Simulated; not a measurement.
# MoPt (P-6m2): a series of runs

Runs on MoPt. Level: PBEsol. Tasks: single point, equation of state.

Program: an electronic-structure code. These are calculated values, not measurements. Logs are shortened: lines on timing, memory, paths and dates and some standing lists are left out, and cuts for length are marked.

## Step 1: Starting point

Symmetry: P-6m2, No. 187, hexagonal system. The conventional cell has a = 2.821 Å, b = 2.821 Å, c = 4.527 Å, α = 90.00°, β = 90.00°, γ = 120.00°. Around Pt (site symmetry -6m2) lie 6 Mo at 2.79 Å and 6 Pt at 2.82 Å. Mo (site symmetry -6m2) is surrounded by 6 Pt at 2.79 Å and 6 Mo at 2.82 Å.

The cell comes from a database or a generator and needn't be the stable form of this composition.

## Step 2: Single point, PBEsol, 14.67 Å³/atom (volume scaled by 0.94)

File input.yaml:

```yaml
crystal:
  lattice:
    - [2.7638774491, 0.0, 0.0]
    - [-1.3819387245, 2.3935880838, 0.0]
    - [0.0, 0.0, 4.4346725177]
  atoms:
    - { symbol: Pt, position: [0.3333333333, 0.6666666667, 0.5] }
    - { symbol: Mo, position: [0.6666666667, 0.3333333333, 0.0] }
hamiltonian:
  xc: pbesol
  pseudopotentials: { kind: paw }
kpoints:
  mp_grid: { grid: [11, 11, 6] }
scf:
  occupations: { method: fermi_dirac, width: 0.05 }
output:
  forces: true
  stress: true
  eigenvalues: true
```

Potentials or basis: built-in PAW.

Started as:

```
> dft run input.yaml --threads 2 --pin off --max-ram 5632MiB --backend cpu --events-out ev --progress --plain --runs-dir out
```

Log:

```text
Warning: RAYON_NUM_THREADS=2 ignored (pool sized by the plan → 2); use --threads N
Engine: dft, x86_64-unknown-linux-gnu
Pseudopotentials: kind: paw
Pseudopotential: Pt, paw, valence charge 18, recommended cutoff 420 eV (normal), Pt.paw
Pseudopotential: Mo, paw, valence charge 14, recommended cutoff 420 eV (normal), Mo.paw
Functional definition: PBEsol
  exchange = pbesol_x
  correlation = pbesol_c
Crystal: 2 atoms, lattice volume = 29.338 Å³
Basis set: ecut = 420 eV, 573 PW (Γ), exchange–correlation on 40×40×60 points (8 copies of the dense FFT grid, shifted against one another)
Bands: 20, of which v1, the nominal top of the filled ones, is band 16 counted from 1 (15 counted from 0)
Symmetry: 12 space group operations
Space group: P-6m2 (ITA 187), of the structure as read, at distance tolerance 3.1e-5 Å
k-points: 64 of 726 (time reversal used)
Non-local potential: Pt, projectors of the file, l = 0: 3, l = 1: 2, l = 2: 2, l = 3: 1
Non-local potential: Mo, projectors of the file, l = 0: 3, l = 1: 2, l = 2: 2, l = 3: 1
PAW form: soft (Blöchl's): semilocal exchange-correlation on the pseudo side does not see the compensation charge
PAW frozen core: Pt, regenerated for the run's functional, and the local potential with it (the file was generated under x = pbe(κ = 0.804, μ = 0.2195149727645171), c = pbe(β = 0.06672455060314922))
PAW frozen core: Mo, regenerated for the run's functional, and the local potential with it (the file was generated under x = pbe(κ = 0.804, μ = 0.2195149727645171), c = pbe(β = 0.06672455060314922))
PAW one-centre angular grid: Pt, 590 points (default); XC on 64 Gauss nodes
PAW one-centre angular grid: Mo, 590 points (default); XC on 64 Gauss nodes
Initial density: superposition of atomic densities (neutral atoms: chi_scale 0, normalization atom), corrected by the library's trained network
Initial wavefunctions: pseudopotential atomic-orbital guess
Functional: x = pbesol(κ = 0.804, μ = 0.12345679012345678), c = pbesol(β = 0.046)
SCF iter   1: F=—  HF=-17281.661930 eV  |F-HF|=—  |Δ(HF+E_count)|=         —  Δρ=1.20e-2  dr2=3.47e-2  ethr=1.77e-3  ⟨swp⟩=5.1  Hψ=5240  notcnv=0
preconditioner: auto → none  [metal: Δε(μ)=0.058 eV  Ē_g=6.692 eV  σ=0.050 eV  W_gap=0.28  n_scr=8 (ndim 8)  ℏωp=27.4 eV  f_vac=0.000  D(μ)=1.08/eV (n_scr^D=2)  sad-step TF]
SCF iter   2: F=—  HF=-17281.660201 eV  |F-HF|=—  |Δ(HF+E_count)|=   1.73e-3  Δρ=7.38e-3  dr2=2.26e-2  ethr=1.08e-4  ⟨swp⟩=1.1  Hψ=1797  notcnv=0
SCF iter   3: F=—  HF=-17281.656952 eV  |F-HF|=—  |Δ(HF+E_count)|=   3.25e-3  Δρ=7.59e-4  dr2=1.26e-4  ethr=7.06e-5  ⟨swp⟩=2.0  Hψ=1585  notcnv=0
SCF iter   4: F=—  HF=-17281.656935 eV  |F-HF|=—  |Δ(HF+E_count)|=   1.72e-5  Δρ=2.37e-4  dr2=2.52e-5  ethr=3.94e-7  ⟨swp⟩=3.0  Hψ=2421  notcnv=0
SCF iter   5: F=—  HF=-17281.656940 eV  |F-HF|=—  |Δ(HF+E_count)|=   5.20e-6  Δρ=3.67e-5  dr2=1.86e-7  ethr=7.88e-8  ⟨swp⟩=2.9  Hψ=2187  notcnv=0
SCF iter   6: F=-17281.656940 eV  HF=-17281.656940 eV  |F-HF|=1.79e-9  |Δ(HF+E_count)|=   8.81e-9  Δρ=4.31e-6  dr2=3.25e-9  ethr=3.13e-10  ⟨swp⟩=4.6  Hψ=4656  notcnv=0
SCF 1 converged in 6 iterations: F = -17281.656940 eV  dr2 = 3.25e-9
SCF converged after 6 iterations
Free energy (F): -17281.656940 eV
Harris-Foulkes:  -17281.656940 eV  (|F-HF|=1.79e-9)
Internal energy: -17281.646848 eV  (E = F + TS)
E sigma→0 (E₀):  -17281.651894 eV
Entropy (-TS):   -0.010092 eV (-5.046 meV/atom)
Fermi energy:    23.555216 eV
--- Per-component energies (eV) ---
  E_band       = -159.767304
  E_kinetic    = 1082.368368
  E_local      = -2241.878841  (includes V_loc(G=0)·N_el)
  E_nonlocal   = 346.298525
  E_hartree    = 811.571756
  E_xc         = -444.646796
  E_vxc        = -533.406306  (∫ρ·V_xc dr)
  E_paw        = -12460.037397  (= ΣΔE_a)
  E_vpaw       = -436.292940  (= ΣTr[D̂ρ^β])
  E_aug_tail   = 0.000218  (compensation charges beyond the density's cutoff)
  E_ewald      = -4375.818960
  E_core_change = 0.496281  (= ΣΔE_core)
  E_smearing   = -0.010092  (= −TS)
  E_closure    = 0.000000  (closes the sum)
  Σ components = -17281.656940   (vs F -17281.656940, Δ=0.00e0)
--- Forces (eV/Å), atoms counted from 1 ---
  atom   1  Pt     0.00000000     0.00000000     0.00000000
  atom   2  Mo     0.00000000    -0.00000000     0.00000000
  max |Σ_I F_I| component: 3.70e-17 eV/Å
--- Stress (GPa, compression-positive) ---
        5.775657       0.000000       0.000000
        0.000000       5.775657       0.000000
        0.000000       0.000000       8.202922
  P = ⅓ Tr σ = 6.5847 GPa (65.847 kbar)
--- Band table (eV; the first three rows and the last of 64) ---
  k-point 0: bands = ["-75.6781", "-37.5065", "-30.0067", "-29.6104", "-29.6104", "-11.7270", "-10.8916", "-10.8916", "13.7291", "16.7377", "19.4443", "19.4443", "20.8801", "21.0011", "21.0011", "22.7539", "22.7539", "23.8129", "25.8077", "25.8077"]
  k-point 1: bands = ["-75.6781", "-37.5077", "-30.0034", "-29.6104", "-29.6104", "-11.7389", "-10.8918", "-10.8918", "13.9826", "16.8695", "19.3964", "19.3964", "20.6524", "20.9270", "20.9270", "22.9408", "22.9408", "22.9679", "25.8254", "25.8254"]
  k-point 2: bands = ["-75.6781", "-37.5100", "-29.9967", "-29.6103", "-29.6103", "-11.7625", "-10.8922", "-10.8922", "14.5704", "17.2737", "19.3204", "19.3204", "19.8813", "20.7602", "20.7602", "21.6790", "23.3742", "23.3742", "25.7902", "25.7902"]
  k-point 63: bands = ["-75.6523", "-37.2862", "-29.9485", "-29.9093", "-29.8367", "-11.8685", "-11.6314", "-11.5243", "17.7303", "17.8409", "18.4410", "18.7285", "19.4282", "21.5363", "22.2986", "23.1395", "23.8437", "25.9451", "29.5503", "31.5301"]
```

Wall time 2.3 s (2 threads of Intel Xeon at 2.70GHz, shared host); peak memory 0.36 GiB.

Results:

```yaml
Free_energy: -17281.6569 eV
Pressure: 6.6 GPa
Band_gap_on_the_k_mesh: none (metal or under the smearing width)
```

Caveat: the PAW data sets come from PBE, with cores solved anew for the run's functional, which leaves a small shift of forces and pressure.

## Step 3: Single point, PBEsol, 14.98 Å³/atom (volume scaled by 0.96)

input.yaml: that of step 2 with these lines changed.

```diff
@@ -2,5 +2,5 @@
   lattice:
-    - [2.7638774491, 0.0, 0.0]
-    - [-1.3819387245, 2.3935880838, 0.0]
-    - [0.0, 0.0, 4.4346725177]
+    - [2.7833420161, 0.0, 0.0]
+    - [-1.391671008, 2.4104448933, 0.0]
+    - [0.0, 0.0, 4.4659036349]
   atoms:
@@ -19 +19,5 @@
   eigenvalues: true
+  write_density: true
+  write_potential: true
+  elf: true
+  volumetric_format: npy
```

Potentials or basis: built-in PAW.

Started as:

```
> dft run input.yaml --threads 2 --pin off --max-ram 5632MiB --backend cpu --events-out ev --progress --plain --runs-dir out
```

It took 3.2 s on 2 threads of Intel Xeon at 2.70GHz, shared host; peak memory 0.37 GiB.

Results (log left out):

```yaml
Free_energy: -17281.6696 eV
Pressure: 0.0 GPa
Band_gap_on_the_k_mesh: none (metal or under the smearing width)
```

Caveat: the PAW data sets come from PBE, with cores solved anew for the run's functional, which leaves a small shift of forces and pressure.

## Step 4: Single point, PBEsol, 15.29 Å³/atom (volume scaled by 0.98)

input.yaml: that of step 3 with these lines changed.

```diff
@@ -2,5 +2,5 @@
   lattice:
-    - [2.7833420161, 0.0, 0.0]
-    - [-1.391671008, 2.4104448933, 0.0]
-    - [0.0, 0.0, 4.4659036349]
+    - [2.8025380848, 0.0, 0.0]
+    - [-1.4012690424, 2.4270691765, 0.0]
+    - [0.0, 0.0, 4.4967039436]
   atoms:
@@ -19,5 +19 @@
   eigenvalues: true
-  write_density: true
-  write_potential: true
-  elf: true
-  volumetric_format: npy
```

Started as:

```
> dft run input.yaml --threads 2 --pin off --max-ram 5632MiB --backend cpu --events-out ev --progress --plain --runs-dir out
```

It took 2.5 s on 2 threads of Intel Xeon at 2.70GHz, shared host; peak memory 0.36 GiB.

It converged, with:

```
Free energy            : -17281.6583 eV
Pressure               : -5.8 GPa
Band gap on the k mesh : none (metal or under the smearing width)
```

Caveat: the PAW data sets come from PBE, with cores solved anew for the run's functional, which leaves a small shift of forces and pressure.

## Step 5: Single point, PBEsol, 15.61 Å³/atom

input.yaml: that of step 4 with these lines changed.

```diff
@@ -2,5 +2,5 @@
   lattice:
-    - [2.8025380848, 0.0, 0.0]
-    - [-1.4012690424, 2.4270691765, 0.0]
-    - [0.0, 0.0, 4.4967039436]
+    - [2.8214747274, 0.0, 0.0]
+    - [-1.4107373637, 2.44346879, 0.0]
+    - [0.0, 0.0, 4.527088]
   atoms:
```

Started as:

```
> dft run input.yaml --threads 2 --pin off --max-ram 5632MiB --backend cpu --events-out ev --progress --plain --runs-dir out
```

Run time: 2.4 s. Hardware: 2 threads of Intel Xeon at 2.70GHz, shared host; peak memory 0.37 GiB.

Results (log left out):

```yaml
Free_energy: -17281.6257 eV
Pressure: -10.9 GPa
Band_gap_on_the_k_mesh: none (metal or under the smearing width)
```

Caveat: the PAW data sets come from PBE, with cores solved anew for the run's functional, which leaves a small shift of forces and pressure.

## Step 6: Single point, PBEsol, 15.92 Å³/atom (volume scaled by 1.02)

input.yaml: that of step 5 with these lines changed.

```diff
@@ -2,5 +2,5 @@
   lattice:
-    - [2.8214747274, 0.0, 0.0]
-    - [-1.4107373637, 2.44346879, 0.0]
-    - [0.0, 0.0, 4.527088]
+    - [2.8401605351, 0.0, 0.0]
+    - [-1.4200802675, 2.4596511741, 0.0]
+    - [0.0, 0.0, 4.557069589]
   atoms:
@@ -19 +19,5 @@
   eigenvalues: true
+  write_density: true
+  write_potential: true
+  elf: true
+  volumetric_format: npy
```

Potentials or basis: built-in PAW.

Started as:

```
> dft run input.yaml --threads 2 --pin off --max-ram 5632MiB --backend cpu --events-out ev --progress --plain --runs-dir out
```

Run time: 2.5 s. Hardware: 2 threads of Intel Xeon at 2.70GHz, shared host; peak memory 0.38 GiB.

It converged, with:

```
Free energy            : -17281.5742 eV
Pressure               : -15.4 GPa
Band gap on the k mesh : none (metal or under the smearing width)
```

Caveat: the PAW data sets come from PBE, with cores solved anew for the run's functional, which leaves a small shift of forces and pressure.

## Step 7: Single point, PBEsol, 16.23 Å³/atom (volume scaled by 1.04)

input.yaml: that of step 6 with these lines changed.

```diff
@@ -2,5 +2,5 @@
   lattice:
-    - [2.8401605351, 0.0, 0.0]
-    - [-1.4200802675, 2.4596511741, 0.0]
-    - [0.0, 0.0, 4.557069589]
+    - [2.8586036527, 0.0, 0.0]
+    - [-1.4293018264, 2.4756233825, 0.0]
+    - [0.0, 0.0, 4.5866617791]
   atoms:
@@ -19,5 +19 @@
   eigenvalues: true
-  write_density: true
-  write_potential: true
-  elf: true
-  volumetric_format: npy
```

Started as:

```
> dft run input.yaml --threads 2 --pin off --max-ram 5632MiB --backend cpu --events-out ev --progress --plain --runs-dir out
```

Wall time 1.5 s (2 threads of Intel Xeon at 2.70GHz, shared host); peak memory 0.37 GiB.

Results (log left out):

```
Free energy            : -17281.5061 eV
Pressure               : -19.5 GPa
Band gap on the k mesh : none (metal or under the smearing width)
```

Caveat: the PAW data sets come from PBE, with cores solved anew for the run's functional, which leaves a small shift of forces and pressure.

## Step 8: Single point, PBEsol, 16.54 Å³/atom (volume scaled by 1.06)

input.yaml: that of step 7 with these lines changed.

```diff
@@ -2,5 +2,5 @@
   lattice:
-    - [2.8586036527, 0.0, 0.0]
-    - [-1.4293018264, 2.4756233825, 0.0]
-    - [0.0, 0.0, 4.5866617791]
+    - [2.8768118102, 0.0, 0.0]
+    - [-1.4384059051, 2.4913921095, 0.0]
+    - [0.0, 0.0, 4.615876973]
   atoms:
```

Started as:

```
> dft run input.yaml --threads 2 --pin off --max-ram 5632MiB --backend cpu --events-out ev --progress --plain --runs-dir out
```

Wall time 1.6 s (2 threads of Intel Xeon at 2.70GHz, shared host); peak memory 0.37 GiB.

It converged, with:

* Free energy: -17281.4232 eV
* Pressure: -23.0 GPa
* Band gap on the k mesh: none (metal or under the smearing width)

Caveat: the PAW data sets come from PBE, with cores solved anew for the run's functional, which leaves a small shift of forces and pressure.

## Step 9: Equation of state, PBEsol

Potentials or basis: built-in PAW.

This step only gathers the single runs of the series.

What came out:

| Item | Value |
| --- | --- |
| Equilibrium volume | 14.98 Å³/atom |
| Bulk modulus at fixed shape and positions | 295 GPa |
| Pressure derivative of the bulk modulus | 4.8 |

Energy against volume, from the lowest point:
```tsv
volume (Å³/atom)	energy (meV/atom)
14.669	6.33
14.981	0.00
15.293	5.67
15.605	21.97
15.917	47.70
16.230	81.77
16.542	123.20
```

Caveat: the cell was scaled at fixed shape and fractional positions, which overstates the stiffness of a crystal with free parameters, most of all of layers and chains.
